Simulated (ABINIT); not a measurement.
# HfS3 (P2_1/m) in ABINIT: band structure with r2SCAN

Aim: the band structure of HfS3 with r2SCAN.

Program: ABINIT 10.8.3 (patched build). These are calculated values, not measurements. Logs are shortened: lines on timing, memory, paths and dates and some standing lists are left out, and cuts for length are marked. The log counts tension as positive stress, the text compression.

**Measured values to compare with.**

From “Insulator-to-superconductor transition in quasi-one-dimensional HfS3 under pressure”, 2021, arxiv:2111.02060, for a bulk crystal of HfS3: band gap 2.45 eV (optical).

The results are compared with them further down.

## 1. The crystal as given

Symmetry: P2_1/m, No. 11, monoclinic system. The conventional cell has a = 5.134 Å, b = 3.599 Å, c = 9.169 Å, α = 90.00°, β = 97.56°, γ = 90.00°. Around Hf (site symmetry m) lie 8 S at 2.58 to 2.72 Å. S (site symmetry m) has 1 S at 2.07 Å as nearest neighbours. S (site symmetry m) has 4 Hf at 2.58 to 2.72 Å as nearest neighbours. Around S (site symmetry m) lie 1 S at 2.07 Å.

The cell is a database's computed one.

## 2. Band structure, r2SCAN

Input file run.abi:

```
# Datasets: ground state, then fixed potential
ndtset 2

# Pseudopotentials
pp_dirpath "./"
pseudos "Hf.GGA_PBE-JTH.xml, S.GGA_PBE-JTH.xml"

# Structure
acell 5.1340115123 3.59888445 9.1690962096 Angstrom
rprim
     1.0000000000     0.0000000000     0.0000000000
     0.0000000000     1.0000000000     0.0000000000
    -0.1315159004     0.0000000000     0.9913140612
ntypat 2
znucl 72 16
natom 8
typat 1 1 2 2 2 2 2 2
xred
     0.7144151500     0.2500000000     0.3486404600
     0.2855848500     0.7500000000     0.6513595400
     0.4728427800     0.7500000000     0.1780485500
     0.5271572200     0.2500000000     0.8219514500
     0.7622976400     0.7500000000     0.5519010100
     0.2377023600     0.2500000000     0.4480989900
     0.1242709600     0.2500000000     0.8218152200
     0.8757290400     0.7500000000     0.1781847800
chkprim 0
chksymtnons 0
tolsym 1.0e-6

# Plane-wave basis
ecut 24.0
pawecutdg 46.0

# Exchange and correlation
ixc -497498
usekden 1
pawxcdev 0

# Bands and occupations
occopt 3
tsmear 0.05 eV

# SCF cycle
nstep 100

# Output
iomode 3
prtwf 0
prteig 0
prtebands 0
prtden1 1
prtkden1 1

# Dataset 1
kptopt1 1
ngkpt1 4 5 2
nshiftk1 1
shiftk1 0.0 0.0 0.0
nband1 36
tolvrs1 1.0e-7

# Dataset 2: bands along G-Y-H-C-E-M1-A-X-H1
iscf2 -2
getden2 1
getkden2 1
nband2 42
nbdbuf2 4
tolwfr2 1.0e-11
kptopt2 -8
ndivsm2 6
prteig2 1
kptbounds2
     0.0000000000     0.0000000000     0.0000000000
     0.0000000000     0.0000000000     0.5000000000
    -0.4713328177     0.0000000000     0.6107071406
    -0.5000000000     0.0000000000     0.5000000000
    -0.5000000000     0.5000000000     0.5000000000
    -0.5286671823     0.5000000000     0.3892928594
    -0.5000000000     0.5000000000     0.0000000000
    -0.5000000000     0.0000000000     0.0000000000
    -0.5286671823     0.0000000000     0.3892928594
```

Potentials or basis: JTH PAW PBE v2.0.

The run is started by

```sh
$ mpirun --bind-to none -np 4 abinit run.abi > log 2>&1
```

run.abo:

```text
.Version 10.8.3 of ABINIT
 DATASET    1 : space group P2_1/m (# 11); Bravais mP (primitive monocl.)
================================================================================
 Values of the parameters that define the memory need for DATASET  1.
     intxc =       0    ionmov =       0      iscf =      17    lmnmax =      18
     lnmax =       6     mgfft =      80  mpssoang =       3    mqgrid =    5245
     natom =       8  nloc_mem =       2    nspden =       1   nspinor =       1
    nsppol =       1      nsym =       4    n1xccc =       1    ntypat =       2
    occopt =       3   xclevel =       2
       mpw =        6396          nfft =      108000          nkpt =          18
Pmy_natom=         2
 PAW method is used; the additional fine FFT grid is defined by:
   mgfftf=       108    nfftf =    291600
================================================================================
================================================================================

 DATASET    2 : space group P2_1/m (# 11); Bravais mP (primitive monocl.)
================================================================================
 Values of the parameters that define the memory need for DATASET  2.
     intxc =       0    ionmov =       0      iscf =      -2    lmnmax =      18
     lnmax =       6     mgfft =      80  mpssoang =       3    mqgrid =    5245
     natom =       8  nloc_mem =       2    nspden =       1   nspinor =       1
    nsppol =       1      nsym =       4    n1xccc =       1    ntypat =       2
    occopt =       3   xclevel =       2
       mpw =        6398          nfft =      108000          nkpt =         229
Pmy_natom=         2
 PAW method is used; the additional fine FFT grid is defined by:
   mgfftf=       108    nfftf =    291600
================================================================================
================================================================================

--------------------------------------------------------------------------------
------------- Echo of variables that govern the present computation ------------
--------------------------------------------------------------------------------
 -outvars: echo values of preprocessed input variables --------
            acell      9.7018756855E+00  6.8009059693E+00  1.7327080658E+01 Bohr
              amu      1.78490000E+02  3.20660000E+01
          chkprim           0
      chksymtnons           0
             ecut      2.40000000E+01 Hartree
           getden1          0
           getden2          1
          getkden1          0
          getkden2          1
             iscf1         17
             iscf2         -2
                       outvar_i_n : Printing only first  50 k-points.
              ixc     -497498
           jdtset        1    2
                       outvar_i_n : Printing only first  50 k-points.
           kptopt1          1
           kptopt2         -8
         kptrlatt        4    0    0      0    5    0      0    0    2
          kptrlen1     3.40045298E+01
          kptrlen2     3.00000000E+01
            natom           8
            nband1         36
            nband2         42
           nbdbuf1          0
           nbdbuf2          4
           ndtset           2
           ndivsm1          0
           ndivsm2          6
            ngfft          45      30      80
          ngfftdg          60      45     108
             nkpt1         18
             nkpt2        229
            nstep         100
             nsym           4
           ntypat           2
           occopt           3
        pawecutdg      4.60000000E+01 Hartree
         pawxcdev           0
        prtebands           0
           prteig1          0
           prteig2          1
          prtkden           1
            prtwf           0
            rprim      1.0000000000E+00  0.0000000000E+00  0.0000000000E+00
                       0.0000000000E+00  1.0000000000E+00  0.0000000000E+00
                      -1.3151590040E-01  0.0000000000E+00  9.9131406120E-01
           shiftk1     0.00000000E+00  0.00000000E+00  0.00000000E+00
           shiftk2     5.00000000E-01  5.00000000E-01  5.00000000E-01
[... 3564 lines left out ...]
convergence: {deltae:  0.000E+00, res2:  0.000E+00, residm:  9.999E-12, diffor:  0.000E+00, }
etotal    :  -6.74540596E+01
entropy   :   0.00000000E+00
fermie    :   1.15296297E-01
cartesian_stress_tensor: null
pressure_GPa: null
xred      :
- [  7.1442E-01,   2.5000E-01,   3.4864E-01, Hf]
- [  2.8558E-01,   7.5000E-01,   6.5136E-01, Hf]
- [  4.7284E-01,   7.5000E-01,   1.7805E-01,  S]
- [  5.2716E-01,   2.5000E-01,   8.2195E-01,  S]
- [  7.6230E-01,   7.5000E-01,   5.5190E-01,  S]
- [  2.3770E-01,   2.5000E-01,   4.4810E-01,  S]
- [  1.2427E-01,   2.5000E-01,   8.2182E-01,  S]
- [  8.7573E-01,   7.5000E-01,   1.7818E-01,  S]
cartesian_forces: null
force_length_stats: {min: null, max: null, mean: null, }
...

 Integrated electronic density in atomic spheres:
 ------------------------------------------------
 Atom  Sphere_radius  Integrated_density
    1        2.41119          9.39730279
    2        2.41119          9.39730279
    3        1.90380          3.59128639
    4        1.90380          3.59128639
    5        1.90380          3.63753252
    6        1.90380          3.63753252
    7        1.90380          3.59159508
    8        1.90380          3.59159508

================================================================================

 ----iterations are completed or convergence reached----

 Mean square residual over all n,k,spin=   60.966E-13; max=  99.988E-13
 reduced coordinates (array xred) for    8 atoms
       0.714415150000      0.250000000000      0.348640460000
       0.285584850000      0.750000000000      0.651359540000
       0.472842780000      0.750000000000      0.178048550000
       0.527157220000      0.250000000000      0.821951450000
       0.762297640000      0.750000000000      0.551901010000
       0.237702360000      0.250000000000      0.448098990000
       0.124270960000      0.250000000000      0.821815220000
       0.875729040000      0.750000000000      0.178184780000

 cartesian coordinates (angstrom) at end:
    1      3.24739636904857     0.89972111250000     3.16895142408262
    2      0.68073319939166     2.69916333750000     5.92050257698948
    3      2.21287474445252     2.69916333750000     1.61836410518259
    4      1.71525482398771     0.89972111250000     7.47108989588951
    5      3.24811739680215     2.69916333750000     5.01647884354023
    6      0.68001217163808     0.89972111250000     4.07297515753187
    7     -0.35300359570257     0.89972111250000     7.46985163957095
    8      4.28113316414280     2.69916333750000     1.61960236150115
 length scales=  9.701875685505  6.800905969288 17.327080658243 bohr
              =  5.134011512300  3.598884450000  9.169096209600 angstroms
 Eigenvalues (hartree) for nkpt= 229  k points:
 kpt#   1, nband= 42, wtk=  1.00000, kpt=  0.0000  0.0000  0.0000 (reduced coord)
  -2.25018   -2.25014   -1.07496   -1.07395   -1.07053   -1.07026   -1.06825   -1.06756
  -0.49419   -0.48468   -0.39822   -0.34907   -0.29754   -0.29689   -0.13048   -0.11961
  -0.09533   -0.08307   -0.07801   -0.04687   -0.04218   -0.00314    0.00907    0.04653
   0.06438    0.07144    0.07293    0.07738    0.08100    0.08703    0.14390    0.16778
   0.23818    0.24079    0.25537    0.26265    0.26637    0.27145    0.27249    0.28930
   0.29692    0.32065
 kpt#   2, nband= 42, wtk=  1.00000, kpt=  0.0000  0.0000  0.0217 (reduced coord)
  -2.25018   -2.25014   -1.07496   -1.07395   -1.07053   -1.07026   -1.06825   -1.06756
  -0.49418   -0.48469   -0.39822   -0.34907   -0.29754   -0.29689   -0.13046   -0.11961
  -0.09555   -0.08307   -0.07779   -0.04687   -0.04218   -0.00313    0.00907    0.04648
   0.06433    0.07149    0.07293    0.07738    0.08100    0.08702    0.14388    0.16780
   0.23817    0.24079    0.25539    0.26260    0.26640    0.27142    0.27248    0.28932
   0.29698    0.31908
 kpt#   3, nband= 42, wtk=  1.00000, kpt=  0.0000  0.0000  0.0435 (reduced coord)
  -2.25018   -2.25014   -1.07496   -1.07395   -1.07053   -1.07026   -1.06825   -1.06756
  -0.49415   -0.48473   -0.39820   -0.34907   -0.29754   -0.29689   -0.13043   -0.11960
[... 1572 lines left out ...]
 kpt# 228, nband= 42, wtk=  1.00000, kpt= -0.5271  0.0000  0.3677 (reduced coord)
  -2.25016   -2.25016   -1.07454   -1.07445   -1.07040   -1.07038   -1.06804   -1.06798
  -0.48411   -0.48047   -0.37789   -0.37441   -0.32674   -0.32315   -0.10363   -0.08616
  -0.05628   -0.05304   -0.04218   -0.03946   -0.00664   -0.00145    0.00898    0.01564
   0.02405    0.02716    0.05180    0.07170    0.07835    0.07910    0.15453    0.15984
   0.16926    0.17196    0.21540    0.21895    0.25737    0.26128    0.28361    0.28799
   0.30354    0.31219
 kpt# 229, nband= 42, wtk=  1.00000, kpt= -0.5287  0.0000  0.3893 (reduced coord)
  -2.25016   -2.25016   -1.07454   -1.07445   -1.07041   -1.07038   -1.06804   -1.06798
  -0.48412   -0.48047   -0.37803   -0.37430   -0.32672   -0.32307   -0.10377   -0.08641
  -0.05639   -0.05302   -0.04220   -0.03947   -0.00691   -0.00119    0.01009    0.01589
   0.02395    0.02740    0.05134    0.07095    0.07822    0.07907    0.15451    0.16005
   0.16926    0.17200    0.21538    0.21912    0.25764    0.26137    0.28368    0.28825
   0.30336    0.31182

== END DATASET(S) ==============================================================
================================================================================

 -outvars: echo values of variables after computation  --------
            acell      9.7018756855E+00  6.8009059693E+00  1.7327080658E+01 Bohr
           etotal1    -6.7454059596E+01
            fcart1    -2.9654479902E-04 -1.9927532034E-21  1.3579003725E-04
                       2.9654479902E-04  1.9927532034E-21 -1.3579003725E-04
                      -3.5959256212E-03 -9.9637660168E-22 -1.7022256769E-04
                       3.5959256212E-03  9.9637660168E-22  1.7022256769E-04
                      -1.0381134311E-04  4.9818830084E-22  4.6701364030E-04
                       1.0381134311E-04 -4.9818830084E-22 -4.6701364030E-04
                      -3.5017719481E-03 -0.0000000000E+00  3.3099012707E-04
                       3.5017719481E-03 -0.0000000000E+00 -3.3099012707E-04
            rprim      1.0000000000E+00  0.0000000000E+00  0.0000000000E+00
                       0.0000000000E+00  1.0000000000E+00  0.0000000000E+00
                      -1.3151590040E-01  0.0000000000E+00  9.9131406120E-01
           strten1    -3.1721645470E-05 -2.5091716122E-05 -1.4522601283E-05
                       0.0000000000E+00 -1.6892492484E-07  0.0000000000E+00
           xangst      3.2473963690E+00  8.9972111250E-01  3.1689514241E+00
                       6.8073319939E-01  2.6991633375E+00  5.9205025770E+00
                       2.2128747445E+00  2.6991633375E+00  1.6183641052E+00
                       1.7152548240E+00  8.9972111250E-01  7.4710898959E+00
                       3.2481173968E+00  2.6991633375E+00  5.0164788435E+00
                       6.8001217164E-01  8.9972111250E-01  4.0729751575E+00
                      -3.5300359570E-01  8.9972111250E-01  7.4698516396E+00
                       4.2811331641E+00  2.6991633375E+00  1.6196023615E+00
             xred      7.1441515000E-01  2.5000000000E-01  3.4864046000E-01
                       2.8558485000E-01  7.5000000000E-01  6.5135954000E-01
                       4.7284278000E-01  7.5000000000E-01  1.7804855000E-01
                       5.2715722000E-01  2.5000000000E-01  8.2195145000E-01
                       7.6229764000E-01  7.5000000000E-01  5.5190101000E-01
                       2.3770236000E-01  2.5000000000E-01  4.4809899000E-01
                       1.2427096000E-01  2.5000000000E-01  8.2181522000E-01
                       8.7572904000E-01  7.5000000000E-01  1.7818478000E-01
 Calculation completed.
```

Wall time 24 min (4 MPI ranks of Arm Neoverse V2, shared host); peak memory 1.7 GiB.

What came out:

| Property | Result |
| --- | --- |
| Free energy | -1835.5185 eV |
| Pressure | 0.7 GPa |
| Largest force | 0.185 eV/Å |
| Band gap on the k mesh | 1.48 eV, indirect (least direct gap 1.51 eV) |
| Band gap along the path | 1.48 eV, indirect (least direct gap 1.51 eV) |
| Valence electrons inside the program's atomic spheres | Hf 9.40; S 3.59, 3.64 |

Forces on the atoms (eV/Å):
```
Hf  -0.015  0.000  0.007
Hf   0.015  0.000 -0.007
S   -0.185  0.000 -0.009
S    0.185  0.000  0.009
S   -0.005  0.000  0.024
S    0.005  0.000 -0.024
S   -0.180  0.000  0.017
S    0.180  0.000 -0.017
```

Stress tensor (GPa, compression positive):
```
0.93 0.00 0.00
0.00 0.74 0.00
0.00 0.00 0.43
```

Levels at the corners of the path, in eV from the valence-band top:
```
point  band 27  band 28  band 29  band 30  band 31  band 32  band 33  band 34
    Γ    -0.38    -0.26    -0.16     0.00     1.55     2.20     4.11     4.18
    Y    -0.33    -0.28    -0.21    -0.03     1.48     2.28     4.09     4.20
    H    -0.97    -0.44    -0.24    -0.22     1.84     1.99     2.24     2.31
    C    -1.00    -0.51    -0.25    -0.22     1.81     2.00     2.23     2.29
    E    -1.59    -1.59    -1.06    -1.06     2.18     2.18     4.00     4.00
   M1    -1.58    -1.58    -1.05    -1.05     2.20     2.20     3.96     3.96
    A    -1.65    -1.65    -0.97    -0.97     2.17     2.17     3.93     3.93
    X    -0.61    -0.21    -0.21    -0.17     1.81     2.01     2.21     2.27
   H1    -0.97    -0.44    -0.24    -0.22     1.84     1.99     2.24     2.31
```

Caveat: totals of a meta-GGA on PAW files have another zero than those of a GGA; the PAW data sets were made with another functional, which shifts forces and pressure a little; spin-orbit coupling is left out, which moves the levels of the heavy elements.

## 3. For comparison

An earlier run on the cell as given: functional PBE; potentials or basis JTH PAW PBE v2.0; cutoff 544 eV; k mesh 5 × 7 × 3; occupations fermi-dirac, width 0.05 eV; no spin polarisation.

- Pressure: 1.7 GPa
- Largest force: 0.393 eV/Å
- Band gap on the k mesh: 1.12 eV, indirect (least direct gap 1.15 eV)
- Valence electrons inside the program's atomic spheres: Hf 9.42; S 3.59, 3.63, 3.60

## 4. Comparison with measurements

Step 2. Against the measured gap of HfS3, 2.45 eV (optical; “Insulator-to-superconductor transition in quasi-one-dimensional HfS3 under pressure”, 2021, arxiv:2111.02060), the calculated 1.48 eV is off by -0.97 eV. Spin-orbit coupling on Hf is left out. The value is that of r2SCAN, without temperature or zero-point motion. The cell is a database's relaxed one, not the measured one, which moves gaps too.
